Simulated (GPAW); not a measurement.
# BaPbO3 (Pm-3m) in GPAW: reference runs

Reference runs on BaPbO3: the cell as given and a disturbed copy.

All numbers are computed with GPAW 26.7.0; they aren't measurements. Logs are shortened: lines on timing, memory, paths and dates and some standing lists are left out, and cuts for length are marked. The log counts tension as positive stress, the text compression.

## (1) The crystal as given

Symmetry: Pm-3m, No. 221, cubic system. Conventional cell: a = 4.362 Å, b = 4.362 Å, c = 4.362 Å, α = 90.00°, β = 90.00°, γ = 90.00°. Pb (site symmetry m-3m) is surrounded by 6 O at 2.18 Å. Around Ba (site symmetry m-3m) lie 12 O at 3.08 Å. O (site symmetry 4/mmm) has 2 Pb at 2.18 Å as nearest neighbours.

The cell comes from a database or a generator and needn't be the stable form of this composition.

## (2) Single point, PBEsol

run.py

```python
from ase import Atoms
from ase.dft.bandgap import bandgap
from ase.io import write
from ase.units import Bohr, GPa
from gpaw import GPAW, PW, setup_paths
from gpaw.elf import elf_from_dft_calculation

setup_paths.insert(0, '.')

atoms = Atoms(['Pb', 'Ba', 'O', 'O', 'O'],
              cell=[[4.362221, 0.0, 0.0],
                    [0.0, 4.362221, 0.0],
                    [0.0, 0.0, 4.362221]],
              scaled_positions=[[0.0, 0.0, 0.0],
                                [0.5, 0.5, 0.5],
                                [0.5, 0.0, 0.0],
                                [0.0, 0.0, 0.5],
                                [0.0, 0.5, 0.0]],
              pbc=True)

calc = GPAW(mode=PW(800),
            xc='PBEsol',
            kpts={'size': (6, 6, 6), 'gamma': True},
            occupations={'name': 'fermi-dirac', 'width': 0.05},
            nbands=36,
            convergence={'density': 1e-05, 'energy': 1e-05},
            maxiter=150,
            txt='gpaw.txt')
atoms.calc = calc
energy = atoms.get_potential_energy()
forces = atoms.get_forces()
stress = atoms.get_stress()
calc.write('gs.gpw')
write('result.traj', atoms)
print(f'Energy: {energy:.6f} eV')
print('Forces (eV/A):')
print(forces.round(4))
print('Stress (GPa):', (stress / GPa).round(3))
print('Fermi level:', round(calc.get_fermi_level(), 4), 'eV')
print(f'Gap: {bandgap(calc)[0]:.4f} eV, direct: {bandgap(calc, direct=True)[0]:.4f} eV')

# fields on the real-space grid
write('density.cube', atoms, data=calc.get_pseudo_density() * Bohr**3)
write('potential.cube', atoms, data=calc.get_electrostatic_potential())
write('elf.cube', atoms, data=elf_from_dft_calculation(calc).data)
```

Potentials or basis: PAW data sets generated in the run's folder for this functional, pw.

Started as:

```console
> gpaw-setup -f PBEsol Ba O Pb
> OMP_NUM_THREADS=1 python run.py
```

gpaw.txt:

```text
__  _  _
 | _ |_)|_||  |
 |__||  | ||/\| - 26.7.0

Input parameters:
  mode=PW(ecut=800.0),
  convergence={'density': 1e-05, 'energy': 1e-05},
  kpts=MonkhorstPack(size=(6, 6, 6), gamma=True),
  maxiter=150,
  nbands=36,
  occupations=Occupations(name='fermi-dirac', width=0.05),
  xc=XC(name='PBEsol')

Diagonalizing LCAO Hamiltonian
Converting LCAO to pw mode
    .----------.
   /|          |
  / |          |
 *  |          |
 |  |   Ba     |
 |  .----------.
 O O          /
 |/          /
 Pb----O----*

Atoms  # Å, Bohr magnetons
|   | symbol |        x |        y |        z |    initial magnetic moments |
|---|--------|----------|----------|----------|-----------------------------|
| 0 |     Pb | 0.000000 | 0.000000 | 0.000000 | ( 0.0000,  0.0000,  0.0000) |
| 1 |     Ba | 2.181110 | 2.181110 | 2.181110 | ( 0.0000,  0.0000,  0.0000) |
| 2 |      O | 2.181110 | 0.000000 | 0.000000 | ( 0.0000,  0.0000,  0.0000) |
| 3 |      O | 0.000000 | 0.000000 | 2.181110 | ( 0.0000,  0.0000,  0.0000) |
| 4 |      O | 0.000000 | 2.181110 | 0.000000 | ( 0.0000,  0.0000,  0.0000) |

Unit cell  # Å
| periodic |        x |        y |        z |  lengths |    angles |
|----------|----------|----------|----------|----------|-----------|
|      yes | 4.362221 | 0.000000 | 0.000000 | 4.362221 | 90.000000 |
|      yes | 0.000000 | 4.362221 | 0.000000 | 4.362221 | 90.000000 |
|      yes | 0.000000 | 0.000000 | 4.362221 | 4.362221 | 90.000000 |

Number of symmetries: 48
Symmetry operations  # r_c * U_cc + t_c -> r_c
|    | kind |            matrix            |
|----|------|------------------------------|
|  0 |  E   |  1, 0, 0,  0, 1, 0,  0, 0, 1 |
|  1 |  σ   |  1, 0, 0,  0, 1, 0,  0, 0,-1 |
|  2 |  σ   |  1, 0, 0,  0, 0, 1,  0, 1, 0 |
|  3 |  C4  |  1, 0, 0,  0, 0, 1,  0,-1, 0 |
|  4 |  C4  |  1, 0, 0,  0, 0,-1,  0, 1, 0 |
|  5 |  σ   |  1, 0, 0,  0, 0,-1,  0,-1, 0 |
|  6 |  σ   |  1, 0, 0,  0,-1, 0,  0, 0, 1 |
|  7 |  C2  |  1, 0, 0,  0,-1, 0,  0, 0,-1 |
|  8 |  σ   |  0, 1, 0,  1, 0, 0,  0, 0, 1 |
|  9 |  C2  |  0, 1, 0,  1, 0, 0,  0, 0,-1 |
| 10 |  C3  |  0, 1, 0,  0, 0, 1,  1, 0, 0 |
| 11 |  S6  |  0, 1, 0,  0, 0, 1, -1, 0, 0 |
| 12 |  S6  |  0, 1, 0,  0, 0,-1,  1, 0, 0 |
| 13 |  C3  |  0, 1, 0,  0, 0,-1, -1, 0, 0 |
| 14 |  C4  |  0, 1, 0, -1, 0, 0,  0, 0, 1 |
| 15 |  S4  |  0, 1, 0, -1, 0, 0,  0, 0,-1 |
| 16 |  C3  |  0, 0, 1,  1, 0, 0,  0, 1, 0 |
| 17 |  S6  |  0, 0, 1,  1, 0, 0,  0,-1, 0 |
| 18 |  σ   |  0, 0, 1,  0, 1, 0,  1, 0, 0 |
| 19 |  C4  |  0, 0, 1,  0, 1, 0, -1, 0, 0 |
| 20 |  C2  |  0, 0, 1,  0,-1, 0,  1, 0, 0 |
| 21 |  S4  |  0, 0, 1,  0,-1, 0, -1, 0, 0 |
| 22 |  S6  |  0, 0, 1, -1, 0, 0,  0, 1, 0 |
| 23 |  C3  |  0, 0, 1, -1, 0, 0,  0,-1, 0 |
| 24 |  S6  |  0, 0,-1,  1, 0, 0,  0, 1, 0 |
| 25 |  C3  |  0, 0,-1,  1, 0, 0,  0,-1, 0 |
| 26 |  C4  |  0, 0,-1,  0, 1, 0,  1, 0, 0 |
| 27 |  σ   |  0, 0,-1,  0, 1, 0, -1, 0, 0 |
| 28 |  S4  |  0, 0,-1,  0,-1, 0,  1, 0, 0 |
| 29 |  C2  |  0, 0,-1,  0,-1, 0, -1, 0, 0 |
| 30 |  C3  |  0, 0,-1, -1, 0, 0,  0, 1, 0 |
| 31 |  S6  |  0, 0,-1, -1, 0, 0,  0,-1, 0 |
| 32 |  C4  |  0,-1, 0,  1, 0, 0,  0, 0, 1 |
| 33 |  S4  |  0,-1, 0,  1, 0, 0,  0, 0,-1 |
| 34 |  S6  |  0,-1, 0,  0, 0, 1,  1, 0, 0 |
| 35 |  C3  |  0,-1, 0,  0, 0, 1, -1, 0, 0 |
| 36 |  C3  |  0,-1, 0,  0, 0,-1,  1, 0, 0 |
| 37 |  S6  |  0,-1, 0,  0, 0,-1, -1, 0, 0 |
| 38 |  σ   |  0,-1, 0, -1, 0, 0,  0, 0, 1 |
| 39 |  C2  |  0,-1, 0, -1, 0, 0,  0, 0,-1 |
| 40 |  σ   | -1, 0, 0,  0, 1, 0,  0, 0, 1 |
| 41 |  C2  | -1, 0, 0,  0, 1, 0,  0, 0,-1 |
| 42 |  C2  | -1, 0, 0,  0, 0, 1,  0, 1, 0 |
| 43 |  S4  | -1, 0, 0,  0, 0, 1,  0,-1, 0 |
| 44 |  S4  | -1, 0, 0,  0, 0,-1,  0, 1, 0 |
| 45 |  C2  | -1, 0, 0,  0, 0,-1,  0,-1, 0 |
| 46 |  C2  | -1, 0, 0,  0,-1, 0,  0, 0, 1 |
| 47 |  i   | -1, 0, 0,  0,-1, 0,  0, 0,-1 |

BZ-sampling:
  Number of BZ points: 216
  Number of IBZ points: 20

  Monkhorst-Pack size: [6, 6, 6]
  Monkhorst-Pack shift: [0.08333333333333333, 0.08333333333333333, 0.08333333333333333]

K-points  # in reciprocal-cell coordinates
|     |                                coordinates |     weight |
|-----|--------------------------------------------|------------|
|   0 | (  0.00000000,   0.00000000,   0.00000000) | 0.00462963 |
|   1 | (  0.16666667,   0.00000000,   0.00000000) | 0.02777778 |
|   2 | (  0.16666667,   0.16666667,   0.00000000) | 0.05555556 |
|   3 | (  0.16666667,   0.16666667,   0.16666667) | 0.03703704 |
|   4 | (  0.33333333,   0.00000000,   0.00000000) | 0.02777778 |
|   5 | (  0.33333333,   0.16666667,   0.00000000) | 0.11111111 |
|   6 | (  0.33333333,   0.16666667,   0.16666667) | 0.11111111 |
|   7 | (  0.33333333,   0.33333333,   0.00000000) | 0.05555556 |
|   8 | (  0.33333333,   0.33333333,   0.16666667) | 0.11111111 |
|   9 | (  0.33333333,   0.33333333,   0.33333333) | 0.03703704 |
| ... |                                            |            |
|  19 | (  0.50000000,   0.50000000,   0.50000000) | 0.00462963 |

Plane wave coefficients: 4337
Cutoff: 800.0 eV

Spin-components: 1 (collinear spins)
Bands:           36
Projectors:      27
Spin-degeneracy: 2
Datatype:        complex128

Parallelization:
  kpt:    1
  domain: 1
  band:   1

Density:
  Valence electrons: 42.0
  Components: 1
  Grid points: [30 30 30]
  Charge: 0.0  # |e|

Potential:
  Grid points: [30 30 30]

species:
  Pb:
    name:    Lead
    Z:       82.0
    valence: 14
    core:    68
    charge:  0.0  # [|e|]
    compensation charges:
      type: gauss
      rc: 0.38  # [Å]
      lmax: 2
    cutoffs:
      filter: 2.36  # [Å]
      core: 2.43  # [Å]
    projectors
    | kind |    occ | energy [eV] | rcut [Å] |
    |------|--------|-------------|----------|
    |   6s |  2.000 |     -12.024 |    1.259 |
    |   6p |  2.000 |      -3.525 |    1.275 |
    |   5d | 10.000 |     -21.194 |    1.217 |
    |    s |        |      15.187 |    1.259 |
    |    p |        |      23.686 |    1.275 |
    |    d |        |       6.017 |    1.217 |

    Using partial waves for Pb as LCAO basis

  Ba:
    name:    Barium
    Z:       56.0
    valence: 10
    core:    46
    charge:  0.0  # [|e|]
    compensation charges:
      type: gauss
      rc: 0.37  # [Å]
      lmax: 2
    cutoffs:
      filter: 2.06  # [Å]
      core: 2.33  # [Å]
    projectors
    | kind |    occ | energy [eV] | rcut [Å] |
    |------|--------|-------------|----------|
    |   5s |  2.000 |     -33.673 |    1.164 |
    |   6s |  2.000 |      -3.245 |    1.164 |
    |   5p |  6.000 |     -18.749 |    1.164 |
    |    p |        |       0.000 |    1.164 |
    |    d |        |       0.000 |    1.164 |
    |    d |        |      27.211 |    1.164 |

    Using partial waves for Ba as LCAO basis

  O:
    name:    Oxygen
    Z:       8.0
    valence: 6
    core:    2
    charge:  0.0  # [|e|]
    compensation charges:
      type: gauss
      rc: 0.21  # [Å]
      lmax: 2
    cutoffs:
      filter: 1.17  # [Å]
      core: 0.83  # [Å]
    projectors
    | kind |    occ | energy [eV] | rcut [Å] |
    |------|--------|-------------|----------|
    |   2s |  2.000 |     -23.808 |    0.688 |
    |   2p |  4.000 |      -8.972 |    0.598 |
    |    s |        |       3.404 |    0.688 |
    |    p |        |      18.239 |    0.598 |
    |    d |        |       0.000 |    0.619 |

    Using partial waves for O as LCAO basis

Reference energy: -794415.623097  # eV

eigensolver:
  PPCG
  Converge bands: occupied
  niter=2

density mixing:
  MSR1-Mixer
  Pratt-step length: 0.05
  Maximum mixing coefficient: 0.75
  Old densities: 10
  SVD Regularization: 0.005
  Good broyden scale: 1.0
  Trust region scale: 1.0
  Backstep threshold: 4.0
  History deletion threshold: 6.0
  Fourier metric: weight=20.0, sigma=0.015

occupation numbers:
  Fermi-Dirac:
    width: 0.0500  # eV

poisson solver:
  ecut: 6400.0  # eV

xc functional:
  name: PBEsol with 2 nearest neighbor stencil

convergence criteria:
- Maximum integral of absolute [dens]ity change: 1e-05 electrons / valence electron
- Maximum [total energy] change in last 3 cyles: 1e-05 eV / valence electron
- Maximum integral of absolute [eigenst]ate change: 4e-08 eV^2 / valence electron
maximum number of iterations: 150

SCF iterations
|iter     | |      energy | eigst |  dens |
|---------|-|-------------|-------|-------|
|iter:   1| |  -34.566407 | +0.43 |       |
|iter:   2| |  -33.712564 | -1.10 | -0.94 |
|iter:   3| |  -31.426242 | -1.08 | -1.01 |
|iter:   4| |  -31.334889 | -2.11 | -1.44 |
|iter:   5| |  -31.332953 | -3.34 | -1.76 |
|iter:   6| |  -31.333632 | -4.60 | -2.60 |
|iter:   7| |  -31.333758 | -5.45 | -3.11 |
|iter:   8| |  -31.333764c| -6.86 | -3.95 |
|iter:   9| |  -31.333764c| -7.96c| -4.53 |
|iter:  10| |  -31.333765c| -8.59c| -5.29c|

Converged in 10 steps
Energy contributions relative to reference atoms: (reference = -794415.623097)

Energy contributions:
  Kinetic:          35.578227
  Coulomb:         -33.036867
  Zero:              0.331645
  External:          0.000000
  Xc:              -34.202553
  Entropy:          -0.008433
  Spinorbit:         0.000000
  ----------------------------
  Free energy:     -31.337981
  Extrapolated:    -31.333765

dipole moment: (-42.356882, -42.356882, -42.356882)  # |e|*Ang

Fermi level: 6.072
Eigenvalues  # (at kpt = [0.000, 0.000, 0.000])
| band index |      eig [eV] | occ [0-2] |
|------------|---------------|-----------|
|          0 |       -19.401 |     2.000 |
|        ... |               |           |
|         14 |         2.003 |     2.000 |
|         15 |         3.888 |     2.000 |
|         16 |         5.183 |     2.000 |
|         17 |         5.183 |     2.000 |
|         18 |         5.183 |     2.000 |
|         19 |         5.457 |     2.000 |
[... 8 lines left out ...]
|         28 |        17.354 |     0.000 |
|         29 |        17.354 |     0.000 |
|        ... |               |           |
|         35 |        23.556 |     0.000 |

No gap
No difference between direct/indirect transitions

Forces  # eV/Ang
|        x |        y |        z |
|----------|----------|----------|
|  0.00000 |  0.00000 |  0.00000 |  # Pb   0
|  0.00000 |  0.00000 |  0.00000 |  # Ba   1
| -0.00000 |  0.00000 |  0.00000 |  # O    2
|  0.00000 |  0.00000 | -0.00000 |  # O    3
|  0.00000 | -0.00000 |  0.00000 |  # O    4

Stress tensor  # eV/Ang^3
|        x |        y |        z |
|----------|----------|----------|
| 0.036704 | 0.000000 | 0.000000 |
| 0.000000 | 0.036704 | 0.000000 |
| 0.000000 | 0.000000 | 0.036704 |

# Writing to gs.gpw (mode='')
```

Run time: 55 s. Hardware: 1 thread of Arm Neoverse V2, shared host; peak memory 0.25 GiB.

Results:

* Free energy: -31.3380 eV
* Pressure: -5.9 GPa
* Band gap on the k mesh: none (metal or under the smearing width)

Levels at points of the mesh, in eV from the Fermi level:
```tsv
k point	band 18	band 19	band 20	band 21	band 22	band 23	band 24	band 25
(0.00, 0.00, 0.00)	-0.89	-0.89	-0.61	-0.61	-0.61	4.56	4.56	5.96
(0.50, 0.00, 0.00)	-1.04	-1.04	-0.82	-0.82	2.87	6.03	6.04	6.97
(0.50, 0.50, 0.00)	-1.16	-1.16	-0.18	-0.11	4.60	6.62	6.86	7.35
(0.50, 0.50, 0.50)	-0.17	-0.06	-0.06	-0.06	4.53	4.53	4.53	6.13
```

The run has no spin-orbit coupling, so splittings on Ba, Pb are missing.

## (3) Single point, PBEsol (atoms moved at random, drawn with an rms of 0.05 Å)

run.py

```python
from ase import Atoms
from ase.dft.bandgap import bandgap
from ase.io import write
from ase.units import GPa
from gpaw import GPAW, PW, setup_paths

setup_paths.insert(0, '.')

atoms = Atoms(['Pb', 'Ba', 'O', 'O', 'O'],
              cell=[[4.362221, 0.0, 0.0],
                    [0.0, 4.362221, 0.0],
                    [0.0, 0.0, 4.362221]],
              scaled_positions=[[0.002011, 0.003863, -0.003341],
                                [0.513318, 0.50921, 0.50014],
                                [0.493326, -0.001946, -0.009073],
                                [0.009763, -0.00044, 0.497252],
                                [0.001211, 0.491515, 0.002217]],
              pbc=True)

calc = GPAW(mode=PW(800),
            xc='PBEsol',
            kpts={'size': (6, 6, 6), 'gamma': True},
            occupations={'name': 'fermi-dirac', 'width': 0.05},
            nbands=36,
            convergence={'density': 1e-05, 'energy': 1e-05},
            maxiter=150,
            txt='gpaw.txt')
atoms.calc = calc
energy = atoms.get_potential_energy()
forces = atoms.get_forces()
stress = atoms.get_stress()
calc.write('gs.gpw')
write('result.traj', atoms)
print(f'Energy: {energy:.6f} eV')
print('Forces (eV/A):')
print(forces.round(4))
print('Stress (GPa):', (stress / GPa).round(3))
print('Fermi level:', round(calc.get_fermi_level(), 4), 'eV')
print(f'Gap: {bandgap(calc)[0]:.4f} eV, direct: {bandgap(calc, direct=True)[0]:.4f} eV')
```

Potentials or basis: PAW data sets generated in the run's folder for this functional, pw.

Started as:

```console
> gpaw-setup -f PBEsol Ba O Pb
> OMP_NUM_THREADS=1 python run.py
```

gpaw.txt:

```text
__  _  _
 | _ |_)|_||  |
 |__||  | ||/\| - 26.7.0

Input parameters:
  mode=PW(ecut=800.0),
  convergence={'density': 1e-05, 'energy': 1e-05},
  kpts=MonkhorstPack(size=(6, 6, 6), gamma=True),
  maxiter=150,
  nbands=36,
  occupations=Occupations(name='fermi-dirac', width=0.05),
  xc=XC(name='PBEsol')

Diagonalizing LCAO Hamiltonian
Converting LCAO to pw mode
    .----O-----.
   /|          |
  / |          |
 Pb O          |
 |  |   Ba     |
 |  .----------.
 | /          /
 |/          /
 *----------*

Atoms  # Å, Bohr magnetons
|   | symbol |        x |         y |         z |    initial magnetic moments |
|---|--------|----------|-----------|-----------|-----------------------------|
| 0 |     Pb | 0.008772 |  0.016851 | -0.014574 | ( 0.0000,  0.0000,  0.0000) |
| 1 |     Ba | 2.239207 |  2.221287 |  2.181721 | ( 0.0000,  0.0000,  0.0000) |
| 2 |      O | 2.151997 | -0.008489 | -0.039578 | ( 0.0000,  0.0000,  0.0000) |
| 3 |      O | 0.042588 | -0.001919 |  2.169123 | ( 0.0000,  0.0000,  0.0000) |
| 4 |      O | 0.005283 |  2.144097 |  0.009671 | ( 0.0000,  0.0000,  0.0000) |
[... 192 lines left out ...]
  Zero:              0.329948
  External:          0.000000
  Xc:              -34.271634
  Entropy:          -0.008101
  Spinorbit:         0.000000
  ----------------------------
  Free energy:     -31.305651
  Extrapolated:    -31.301601

dipole moment: (-40.939622, 6.812917, 16.829737)  # |e|*Ang

Fermi level: 6.073
Eigenvalues  # (at kpt = [0.000, 0.000, 0.000])
| band index |      eig [eV] | occ [0-2] |
|------------|---------------|-----------|
|          0 |       -19.400 |     2.000 |
|        ... |               |           |
|         14 |         2.006 |     2.000 |
|         15 |         3.881 |     2.000 |
|         16 |         5.179 |     2.000 |
|         17 |         5.181 |     2.000 |
|         18 |         5.185 |     2.000 |
|         19 |         5.457 |     2.000 |
[... 8 lines left out ...]
|         28 |        17.343 |     0.000 |
|         29 |        17.365 |     0.000 |
|        ... |               |           |
|         35 |        23.469 |     0.000 |

No gap
No difference between direct/indirect transitions

Forces  # eV/Ang
|        x |        y |        z |
|----------|----------|----------|
| -0.24448 | -0.46051 |  0.05841 |  # Pb   0
| -0.11909 | -0.03799 | -0.02077 |  # Ba   1
|  0.57512 | -0.07958 |  0.00465 |  # O    2
| -0.11402 | -0.08235 | -0.02558 |  # O    3
| -0.09742 |  0.66057 | -0.01672 |  # O    4

Stress tensor  # eV/Ang^3
|         x |         y |         z |
|-----------|-----------|-----------|
|  0.035307 |  0.000041 | -0.000120 |
|  0.000041 |  0.033573 | -0.000190 |
| -0.000120 | -0.000190 |  0.036136 |

# Writing to gs.gpw (mode='')
```

It took 5.3 min on 1 thread of Arm Neoverse V2, shared host; peak memory 0.59 GiB.

Results:

```yaml
Free_energy: -31.3057 eV
Pressure: -5.6 GPa
Largest_force: 0.668 eV/Å
Band_gap_on_the_k_mesh: none (metal or under the smearing width)
```

Forces in eV/Å, atoms in the order of the input:
```
Pb  -0.244 -0.461  0.058
Ba  -0.119 -0.038 -0.021
O    0.575 -0.080  0.005
O   -0.114 -0.082 -0.026
O   -0.097  0.661 -0.017
```
